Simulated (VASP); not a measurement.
# TiS (P-6m2) in VASP: notebook

Aim: see how the results for TiS move with the level of theory and the settings. Levels: PBE, RPBE+U. Tasks: single point.

Everything below comes from runs of VASP 6.6.1. Logs are shortened: lines on timing, memory, paths and dates and some standing lists are left out, and cuts for length are marked.

### 1 Starting point

It takes space group P-6m2 (No. 187, hexagonal). Conventional cell: a = 3.267 Å, b = 3.267 Å, c = 3.217 Å, α = 90.00°, β = 90.00°, γ = 120.00°. Around Ti (site symmetry -6m2) lie 6 S at 2.48 Å. S (site symmetry -6m2) has 6 Ti at 2.48 Å as nearest neighbours.

The cell comes from a database or a generator and needn't be the stable form of this composition.

### 2 Single point, PBE

The input, INCAR:

```
ALGO = Normal ; EDIFF = 1E-7
ENCUT = 520 ; GGA = PE
ISIF = 2 ; ISMEAR = -1
LASPH = T ; LCHARG = T
LELF = T ; LREAL = F
LVHAR = T ; LWAVE = F
NBANDS = 16 ; NELM = 60
PREC = Accurate ; SIGMA = 0.04
```

The input, KPOINTS:

```
k-points
0
Gamma
  4 4 3
```

The input, POSCAR:

```
TiS
1.0
    3.2671707815      0.0000000000      0.0000000000
   -1.6335853908      2.8294528953      0.0000000000
    0.0000000000      0.0000000000      3.2170621100
Ti S
1 1
Direct
    0.6666666667      0.3333333333      0.0000000000
    0.0000000000      0.0000000000      0.5000000000
```

Potentials or basis: VASP PAW PBE potentials, release 64 (Ti_sv, S).

On the command line:

```sh
$ cat potpaw_PBE.64/Ti_sv/POTCAR potpaw_PBE.64/S/POTCAR > POTCAR
$ mpirun -np 1 vasp_std > vasp.out
```

OUTCAR:

```text
EDIFF = 1E-7
   ENCUT = 520
   GGA = PE
   ISIF = 2
   ISMEAR = -1
   LASPH = T
   LREAL = F
   NELM = 60
   PREC = Accurate

 ion  position               nearest neighbor table
   1  0.667  0.333  0.000-   2 2.48   2 2.48   2 2.48   2 2.48   2 2.48   2 2.48
   2  0.000  0.000  0.500-   1 2.48   1 2.48   1 2.48   1 2.48   1 2.48   1 2.48

  LATTYP: Found a hexagonal cell.
 ALAT       =     3.2671707815
 C/A-ratio  =     0.9846629776

  Lattice vectors:

 A1 = (   3.2671707815,   0.0000000000,   0.0000000000)
 A2 = (  -1.6335853908,   2.8294528953,   0.0000000000)
 A3 = (   0.0000000000,   0.0000000000,   3.2170621100)

Analysis of symmetry for initial positions (statically):
=====================================================================
 Subroutine PRICEL returns:
 Original cell was already a primitive cell.

 Routine SETGRP: Setting up the symmetry group for a
 hexagonal supercell.

 Subroutine GETGRP returns: Found 12 space group operations
 (whereof 12 operations were pure point group operations)
 out of a pool of 24 trial point group operations.

The static configuration has the point symmetry D_3h.

Analysis of symmetry for dynamics (positions and initial velocities):
=====================================================================
 Subroutine PRICEL returns:
 Original cell was already a primitive cell.

 Routine SETGRP: Setting up the symmetry group for a
 hexagonal supercell.

 Subroutine GETGRP returns: Found 12 space group operations
 (whereof 12 operations were pure point group operations)
 out of a pool of 24 trial point group operations.

The dynamic configuration has the point symmetry D_3h.

 Subroutine INISYM returns: Found 12 space group operations
 (whereof 12 operations are pure point group operations),
 and found     1 'primitive' translations

----------------------------------------------------------------------------------------

                                     Primitive cell

  volume of cell :      29.7395

  direct lattice vectors                    reciprocal lattice vectors
     3.267170781  0.000000000  0.000000000     0.306075215  0.176712608  0.000000000
    -1.633585391  2.829452895  0.000000000     0.000000000  0.353425216  0.000000000
     0.000000000  0.000000000  3.217062110     0.000000000  0.000000000  0.310842615

  length of vectors
     3.267170781  3.267170782  3.217062110     0.353425216  0.353425216  0.310842615

  position of ions in fractional coordinates (direct lattice)
     0.666666667  0.333333333  0.000000000
     0.000000000  0.000000000  0.500000000

  ion indices of the primitive-cell ions
   primitive index   ion index
                 1           1
                 2           2

----------------------------------------------------------------------------------------

 KPOINTS: k-points

Automatic generation of k-mesh.
 Grid dimensions read from file:
 generate k-points for:    4    4    3

 Generating k-lattice:

  Cartesian coordinates                     Fractional coordinates (reciprocal lattice)
     0.076518804  0.044178152  0.000000000     0.250000000 -0.000000000  0.000000000
     0.000000000  0.088356304  0.000000000     0.000000000  0.250000000  0.000000000
     0.000000000  0.000000000  0.103614205     0.000000000  0.000000000  0.333333333

  Length of vectors
     0.088356304  0.088356304  0.103614205

  Shift w.r.t. Gamma in fractional coordinates (k-lattice)
     0.000000000  0.000000000  0.000000000

 Subroutine IBZKPT returns following result:
 ===========================================

 Found      8 irreducible k-points:

 Following reciprocal coordinates:
            Coordinates               Weight
  0.000000  0.000000  0.000000      1.000000
  0.250000  0.000000  0.000000      6.000000
  0.500000  0.000000  0.000000      3.000000
  0.250000  0.250000  0.000000      6.000000
  0.000000  0.000000  0.333333      2.000000
  0.250000  0.000000  0.333333     12.000000
  0.500000  0.000000  0.333333      6.000000
  0.250000  0.250000  0.333333     12.000000
   k-points           NKPTS =      8   k-points in BZ     NKDIM =      8   number of bands    NBANDS=     16
   number of dos      NEDOS =    301   number of ions     NIONS =      2
   total plane-waves  NPLWV =  13824
   dimension x,y,z NGX =    24 NGY =   24 NGZ =   24
   dimension x,y,z NGXF=    48 NGYF=   48 NGZF=   48
   ions per type =               1   1
   NGX,Y,Z   is equivalent  to a cutoff of  12.21, 12.21, 12.40 a.u.
   NGXF,Y,Z  is equivalent  to a cutoff of  24.42, 24.42, 24.80 a.u.
 SYSTEM =  unknown system
   PREC   = accura    normal or accurate (medium, high low for compatibility)
   ISTART =      0    job   : 0-new  1-cont  2-samecut
   ICHARG =      2    charge: 1-file 2-atom 10-const
   ISPIN  =      1    spin polarized calculation?
   LNONCOLLINEAR =      F non collinear calculations
   LSORBIT =      F    spin-orbit coupling
   LASPH  =      T    aspherical Exc in radial PAW
   ENCUT  =  520.0 eV  38.22 Ry    6.18 a.u.   6.07  6.07  5.98*2*pi/ulx,y,z
   NELM   =     60;   NELMIN=  2; NELMDL= -5     # of ELM steps
   EDIFF  = 0.1E-06   stopping-criterion for ELM
   LREAL  =      F    real-space projection
   EDIFFG = 0.1E-05   stopping-criterion for IOM
   NSW    =      0    number of steps for IOM
   IBRION =     -1    ionic relax: 0-MD 1-quasi-New 2-CG
   NFREE  =      0    steps in history (QN), initial steepest desc. (CG)
   ISIF   =      2    stress and relaxation
   ISYM   =      2    0-nonsym 1-usesym 2-fastsym
   POTIM  = 0.5000    time-step for ionic-motion
   TEBEG  =    0.0;   TEEND  =   0.0 temperature during run
   PSTRESS=    0.0 pullay stress
   NELECT =      18.0000    total number of electrons
   NUPDOWN=      -1.0000    fix difference up-down
   EMIN   =  10.00;   EMAX   =-10.00  energy-range for DOS
   EFERMI =   0.00;   METHOD = LEGACY
   ISMEAR =    -1;   SIGMA  =   0.04  broadening in eV -4-tet -1-fermi 0-gaus
   EFERMI_NEDOS =   21; number of points for ismear=-14 and -15
   IALGO  =     38    algorithm
   IMIX   =      4    mixing-type and parameters
     AMIX     =   0.40;   BMIX     =  1.00
     AMIX_MAG =   1.60;   BMIX_MAG =  1.00
  volume/ion in A,a.u.               =      14.87       100.35
  Fermi-wavevector in a.u.,A,eV,Ry     =   1.384802  2.616897 26.091582  1.917677
  Thomas-Fermi vector in A             =   2.509272
   LORBIT       =      0    0 simple, 1 ext, 2 COOP (PROOUT), +10 PAW based schemes
   GGA     = PE    functional components
   LHFCALC =     F    Hartree Fock is set to
   AEXX    =    0.0000 exact exchange contribution
   IVDW    =     0    specifies the selected vdW correction
   LEPSILON=     F    determine dielectric tensor
   LRPA    =     F    only Hartree local field effects (RPA)
 non-spin polarized calculation
  energy-cutoff  :      520.00
  volume of cell :       29.74
 maximum number of plane-waves:       808
   NGX = 13   NGY = 13   NGZ = 11

 number of electron      17.9999995 magnetization

 Free energy of the ion-electron system (eV)
  ---------------------------------------------------
  ext. energy  EPLUGINS =         0.00000000
  ---------------------------------------------------
  free energy    TOTEN  =       -14.84801458 eV

  energy without entropy =      -14.84304268  energy(sigma->0) =      -14.84552863

 E-fermi :   9.8205     XC(G=0): -11.7283

 val. band max:        9.8192643784   @ k =   0.0000   0.0000   0.3333
 cond. band min:      10.1734099782   @ k =   0.2500   0.2500   0.0000
 fundamental gap:      0.3541455998
 Fermi energy:         9.8205259632

 k-point     1 :       0.0000    0.0000    0.0000
  band No.  band energies     occupation
      1     -47.4066      2.00000
      2     -23.7338      2.00000
      3     -23.5485      2.00000
      4     -23.5485      2.00000
      5      -5.9005      2.00000
      6       6.6959      2.00000
[... 8 lines left out ...]
     15      17.6998      0.00000
     16      18.2991      0.00000

 k-point     2 :       0.2500    0.0000    0.0000
  band No.  band energies     occupation
      1     -47.3959      2.00000
      2     -23.7197      2.00000
      3     -23.6519      2.00000
      4     -23.5716      2.00000
      5      -5.1630      2.00000
      6       4.3016      2.00000
[... 8 lines left out ...]
     15      17.8808      0.00000
     16      19.3768      0.00000

 k-point     3 :       0.5000    0.0000    0.0000
  band No.  band energies     occupation
      1     -47.3851      2.00000
      2     -23.7532      2.00000
      3     -23.7055      2.00000
      4     -23.5945      2.00000
      5      -4.1955      2.00000
      6       2.3726      2.00000
[... 8 lines left out ...]
     15      17.5830      0.00000
     16      19.8253      0.00000

 k-point     4 :       0.2500    0.2500    0.0000
  band No.  band energies     occupation
      1     -47.3851      2.00000
      2     -23.7154      2.00000
      3     -23.7054      2.00000
      4     -23.6329      2.00000
      5      -4.2315      2.00000
      6       3.1222      2.00000
[... 8 lines left out ...]
     15      18.8690      0.00000
     16      19.9370      0.00000

 k-point     5 :       0.0000    0.0000    0.3333
  band No.  band energies     occupation
      1     -47.3959      2.00000
      2     -23.8749      2.00000
      3     -23.5363      2.00000
      4     -23.5363      2.00000
      5      -4.9193      2.00000
      6       2.9085      2.00000
[... 8 lines left out ...]
     15      19.2714      0.00000
     16      20.1648      0.00000

 k-point     6 :       0.2500    0.0000    0.3333
  band No.  band energies     occupation
      1     -47.3855      2.00000
      2     -23.8511      2.00000
      3     -23.6323      2.00000
      4     -23.5583      2.00000
      5      -4.4409      2.00000
      6       3.4673      2.00000
[... 8 lines left out ...]
     15      17.6189      0.00000
     16      20.1747      0.00000

 k-point     7 :       0.5000    0.0000    0.3333
  band No.  band energies     occupation
      1     -47.3751      2.00000
      2     -23.8271      2.00000
      3     -23.7270      2.00000
      4     -23.5803      2.00000
      5      -3.8426      2.00000
      6       3.1018      2.00000
[... 8 lines left out ...]
     15      16.4662      0.00000
     16      19.2047      0.00000

 k-point     8 :       0.2500    0.2500    0.3333
  band No.  band energies     occupation
      1     -47.3751      2.00000
      2     -23.8272      2.00000
      3     -23.6915      2.00000
      4     -23.6163      2.00000
      5      -3.8499      2.00000
      6       3.7263      2.00000
[... 8 lines left out ...]
     15      16.8968      0.00000
     16      18.6454      0.00000

------------------------ aborting loop because EDIFF is reached ----------------------------------------

  FORCE on cell =-STRESS in cart. coord.  units (eV):
  Direction    XX          YY          ZZ          XY          YZ          ZX
  --------------------------------------------------------------------------------------
  -------------------------------------------------------------------------------------
  Total        0.4053576      0.4053576     -0.2845350     -0.0000000     -0.0000000      0.0000000
  in kB       21.8381127     21.8381127    -15.3289565     -0.0000000     -0.0000000      0.0000000
  external PRESSURE =       9.4490896 kB  Pullay stress =       0.0000000 kB

 VOLUME and BASIS-vectors are now :
 -----------------------------------------------------------------------------
  energy-cutoff  :      520.00
  volume of cell :       29.74
      direct lattice vectors                 reciprocal lattice vectors
     3.267170781  0.000000000  0.000000000     0.306075215  0.176712608  0.000000000
    -1.633585391  2.829452895  0.000000000     0.000000000  0.353425216  0.000000000
     0.000000000  0.000000000  3.217062110     0.000000000  0.000000000  0.310842615

 POSITION                                       TOTAL-FORCE (eV/Angst)
 -----------------------------------------------------------------------------------
      1.63359      0.94315      0.00000         0.000000      0.000000      0.000000
      0.00000      0.00000      1.60853        -0.000000      0.000000      0.000000
 -----------------------------------------------------------------------------------
    total drift:                               -0.000000      0.000000      0.000000

  FREE ENERGIE OF THE ION-ELECTRON SYSTEM (eV)
  ---------------------------------------------------
  free  energy   TOTEN  =       -14.8480145803 eV

  energy  without entropy=      -14.8430426835  energy(sigma->0) =      -14.84552863
```

Wall time 3.8 s (1 thread of Intel Xeon Platinum 8488C (Sapphire Rapids), shared host); peak memory 0.13 GiB.

What came out:

```
Free energy            : -14.8480 eV
Pressure               : 0.9 GPa
Band gap on the k mesh : none (metal or under the smearing width)
```

Caveat: the k mesh is coarse (spacing up to 0.65 Å⁻¹), so the values aren't converged.

### 3 Single point, RPBE+U (volume scaled by 0.98)

The input, INCAR:

```
  PREC = Accurate
  ENCUT = 520
  EDIFF = 1E-6
  ISMEAR = -1
  SIGMA = 0.1
  LREAL = F
  LASPH = T
  NELM = 150
  ALGO = Fast
  ISIF = 2
  LWAVE = F
  LCHARG = F
  LMAXMIX = 4
  LDAU = T
  LDAUTYPE = 2
  LDAUL = 2 -1
  LDAUU = 6.2 0
  LDAUJ = 0 0
  LDAUPRINT = 1
  GGA = RP
  NBANDS = 16
```

The input, KPOINTS:

```
Automatic mesh
0
Gamma
  9 9 8
```

The input, POSCAR:

```
TiS
1.0
    3.2452428001      0.0000000000      0.0000000000
   -1.6226214001      2.8104627064      0.0000000000
    0.0000000000      0.0000000000      3.1954704386
Ti S
1 1
Direct
    0.6666666667      0.3333333333      0.0000000000
    0.0000000000      0.0000000000      0.5000000000
```

Potentials or basis: VASP PAW PBE potentials, release 64 (Ti_sv, S).

On the command line:

```sh
$ cat potpaw_PBE.64/Ti_sv/POTCAR potpaw_PBE.64/S/POTCAR > POTCAR
$ mpirun -np 1 vasp_std > vasp.out
```

It took 30 s on 1 thread of Intel Xeon Platinum 8488C (Sapphire Rapids), shared host; peak memory 0.15 GiB.

It converged, with:

```
Free energy            : -9.3019 eV
Pressure               : 18.0 GPa
Band gap on the k mesh : none (metal or under the smearing width)
```

Stress tensor (GPa, compression positive):
```
16.63  0.00  0.00
 0.00 16.63  0.00
 0.00  0.00 20.61
```

Levels at points of the mesh, in eV from the Fermi level:
```
           k point  band 7  band 8  band 9  band 10  band 11  band 12
(0.00, 0.00, 0.00)   -3.49   -3.30   -2.47     1.82     1.82     2.52
(0.00, 0.00, 0.50)   -2.81   -2.81   -0.07    -0.07     1.59     1.97
```

Eigenvalues of the final occupation matrices:
```tsv
site	spin	trace	eigenvalues
site 1 d	1	0.89	0.13 0.13 0.20 0.20 0.23
site 1 d	2	0.89	0.13 0.13 0.20 0.20 0.23
```

Caveat: the PAW data sets were made with another functional, which shifts forces and pressure a little; U without spin polarisation on a metal has little footing.
